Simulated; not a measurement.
**Ge (diamond): from the first guess to the electronic structure**

What volume does Ge (diamond) take, and is it a metal or an insulator at this level? The pressure is brought towards zero step by step, and the electronic structure follows.

Computed with an electronic-structure code (DFT LDA, scalar-relativistic, plane waves, PAW, unless a step's input says otherwise).

**1. The starting structure**

It takes space group Fd-3m (No. 227, cubic). The conventional cell has a = 5.660 Å, b = 5.660 Å, c = 5.660 Å, α = 90.00°, β = 90.00°, γ = 90.00°. Ge (site symmetry -43m) is surrounded by 4 Ge at 2.45 Å.

As a file:

```
Ge
1.0
     0.00000    2.83000    2.83000
     2.83000    0.00000    2.83000
     2.83000    2.83000    0.00000
Ge
2
Direct
  0.50000 0.50000 0.50000
  0.75000 0.75000 0.75000
```

**2. At the starting volume**

input.yaml reads:

```yaml
crystal:
  lattice:
    - [0.0, 2.83, 2.83]
    - [2.83, 0.0, 2.83]
    - [2.83, 2.83, 0.0]
  atoms:
    - { symbol: Ge, position: [0.5, 0.5, 0.5] }
    - { symbol: Ge, position: [0.75, 0.75, 0.75] }
basis:
  ecutwfc: 420
  ecutrho_ratio: 4
kpoints:
  mp_grid: { grid: [14, 14, 14] }
hamiltonian:
  xc: lda
scf:
  occupations: { method: gaussian, width: 0.05 }
output:
  forces: true
  stress: true
  eigenvalues: true
```

The runs that follow: A step to a new volume; A step to a new volume; Bands and density of states at the final cell.

Before running it: what results should come out? Wanted: space group; conventional cell; volume; pressure; gap; states at the Fermi level.

As calculated:

```
                 quantity                                                                          value
              space group                                                                Fd-3m (No. 227)
        conventional cell      a = 5.622 Å, b = 5.622 Å, c = 5.622 Å, α = 90.00°, β = 90.00°, γ = 90.00°
                   volume                                                                 22.211 Å³/atom
                 pressure                                                                       0.00 GPa
                      gap                                                                   none (metal)
states at the Fermi level  about 0.086 (mean within 0.5 eV; 4.5e-06 at the level itself) per eV per cell
```

**Reading.** Over the 3 runs shown the cell moved from 22.67 to 22.21 Å³/atom, a change of -2.0 %, where the pressure is zero within 0.01 GPa. There is no gap at this level of theory; the largest share of the states at the Fermi level is Ge 4p (93 % of the projected weight). Measured lattice constant a of Ge: 5.658 Å (quoted in “Highly heterogeneous epitaxy of flexoelectric BaTiO3-δ membrane on Ge”, 2022, pmc:9151678). This calculation gives 5.622 Å (-0.6 %). 2 values of this kind are on record in papers (5.6578 to 5.658 Å); this one was drawn at random among those near their median. The calculation is for 0 K without zero-point motion. The compound has a measured gap of 0.807 eV (direct; 300 K; “Electronic and optical properties of SixGe1-x-ySny alloys lattice-matched to Ge”, 2021, arxiv:2109.02782); a metallic result here is the functional's error, not the solid's nature.

**Sources of the measured values.**

The values are for bulk germanium in the cubic diamond structure (Fd-3m); all but the Raman line are taken from reference works and serve as general guides rather than fine tests. The room-temperature lattice constant is 0.5658 nm [5] and the density at 298 K is 5.3234 g/cm³ [6]; the two agree to within 0.1%. At room temperature the linear thermal expansion coefficient is 5.8 × 10⁻⁶ /K and the specific heat is 0.31 J/(g K) [7]. The room-temperature elastic constants are C11 = 1.289, C12 = 0.483 and C44 = 0.671, in units of 10¹² dyn/cm² [3]. Coherent inelastic neutron scattering at room temperature puts the zone-centre optical phonon at 9.02 ± 0.02 THz [1]. Micro-Raman scattering with 488 nm excitation gives 301 cm⁻¹ for the same mode in a bulk reference sample [8], which agrees within the neutron uncertainty. At X the neutron frequencies are 2.38 ± 0.02 THz (TA), 7.14 ± 0.02 THz (the degenerate LA/LO mode) and 8.17 ± 0.03 THz (TO) [1]. At L they are 1.87 ± 0.02 THz (TA), 6.63 ± 0.04 THz (LA), 7.27 ± 0.02 THz (the optical mode of L1 symmetry) and 8.55 ± 0.03 THz (TO) [1].

The fundamental gap is indirect, from Γ8 to L6, and magnetotransmission at 1.5 K gives 0.744 ± 0.001 eV [4]. The 1S indirect exciton, measured at 2.1 and 5.1 K, lies at 0.74046 ± 0.00003 eV [4], lower by the exciton binding energy of roughly 4 meV, so it is not itself the band gap. The direct gap at Γ, from magnetoabsorption, is 0.898 ± 0.001 eV at 1.5 K and 0.805 ± 0.001 eV at 293 K [4], a fall of 0.093 eV on warming. Electroreflectance at 10 K gives a valence-band spin-orbit splitting of 0.297 eV [4]. A static calculation without spin-orbit coupling misses the rise of the valence-band top by a third of this splitting, about 0.1 eV, as well as the zero-point lowering of the gaps, and both omissions make its gaps larger. The pressure coefficients are 5 × 10⁻⁶ eV cm²/kgf for the indirect gap and 12 × 10⁻⁶ eV cm²/kgf for the direct gap [9], or about 0.05 and 0.12 eV/GPa. The static dielectric constant at room temperature is 16.0 [7].

Cyclotron and magnetophonon resonance over 30–100 K give electron masses at the L minimum of 0.0807 ± 0.0008 m0 (transverse) and 1.57 ± 0.03 m0 (longitudinal) [2]. At 30 K the electron mass at Γ is 0.0380 ± 0.0005 m0 from piezomagnetoreflectance, and the split-off hole mass is 0.095 ± 0.007 m0 from piezomagnetoabsorption [2]. Cyclotron resonance at 4 K, with the field along [100], [110] and [111] in turn, gives heavy-hole masses of 0.284 ± 0.001, 0.352 ± 0.004 and 0.376 ± 0.001 m0, and light-hole masses of 0.0438 ± 0.0003, 0.0430 ± 0.0003 and 0.0426 ± 0.0002 m0 [2]. These hole masses describe orbits around the field direction, not the band curvature along it.

Sources

[1] a printed reference work, on heat capacities and phonon frequencies of group IV semiconductors
[2] a printed reference work, on effective masses and transport in group IV semiconductors
[3] a printed reference work, on silicon and semiconductor properties for mechanical sensors
[4] a printed reference work, on band gaps and excitons of Group IV semiconductors
[5] a printed reference work, on introduction to compound semiconductors and their properties
[6] a printed reference work, on unit conversions and silicon and germanium properties
[7] a printed reference work, on semiconductor property tables for germanium, silicon, gallium arsenide
[8] "Defect-free high Sn-content GeSn on insulator grown by rapid melting growth" (2016, doi:10.1038/srep38386)
[9] a printed reference work, on pressure dependence of semiconductor energy gaps

“Highly heterogeneous epitaxy of flexoelectric BaTiO3-δ membrane on Ge”, 2022, pmc:9151678 quotes, for a bulk crystal of Ge: lattice constant a 5.658 Å.

From “Electronic and optical properties of SixGe1-x-ySny alloys lattice-matched to Ge”, 2021, arxiv:2109.02782, for a bulk crystal of Ge at 300 K: band gap 0.807 eV (direct).

Cost: 4 timed runs behind this (LDA single point; inputs of 2 atoms) took 0.86 to 8.8 s of wall time each, on 4 threads (processor not recorded). The program was a development build.
